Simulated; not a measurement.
Crystal: NbRh.

```xyz
2
Lattice="2.8420 0.0000 0.0000 0.0000 2.8420 0.0000 0.0000 0.0000 3.8090" Properties=species:S:1:pos:R:3 pbc="T T T"
Rh    1.4210    1.4210    1.9045
Nb    0.0000    0.0000    0.0000
```

```yaml
Program: an electronic-structure code
Task: relaxation of cell and atoms
Functional: RPBE
Potentials_or_basis: built-in PAW
Cutoff: "420 eV (not typed: the program's choice for these potentials)"
k_mesh: 9 × 9 × 7
Occupations: fermi-dirac, width 0.05 eV
Spin: no spin polarisation
```

At the start: volume 15.38 Å³/atom.

**Question.** Where does the relaxation end?

**Answer.** It ends after 4 steps and the volume is 16.11 Å³/atom (+4.8 %); space group P4/mmm (No. 123, to 0.05 Å).

Step by step:
```csv
step,energy change (eV),largest force (eV/Å),volume (Å³)
1,0.0000,0.0000,30.77
2,-0.0504,0.0000,32.24
3,-0.0504,0.0000,32.23
4,-0.0512,0.0000,32.23
```

Final structure:
```yaml
crystal:
  lattice:
    - [2.87342, 0.00000, 0.00000]
    - [0.00000, 2.87342, 0.00000]
    - [0.00000, 0.00000, 3.90342]
  atoms:
    - { symbol: Rh, position: [0.50000, 0.50000, 0.50000] }
    - { symbol: Nb, position: [0.00000, 0.00000, 0.00000] }
```

Caveat: the plane-wave basis is chosen anew once the cell has moved, so the energies of steps on either side of that aren't comparable; the PAW data sets come from PBE, with cores solved anew for the run's functional, which leaves a small shift of forces and pressure.

A run of the RPBE cell relaxation behind this (2 atoms in its input) took 6.5 s of wall time on 2 threads of Arm Neoverse V1, with a peak memory of 0.33 GiB. Launch command: `dft run input.yaml --threads 2 --pin off --max-ram 5632MiB --backend cpu --events-out ev --progress --plain --runs-dir out`. The host was shared, so the time is rough. The program was a development build.
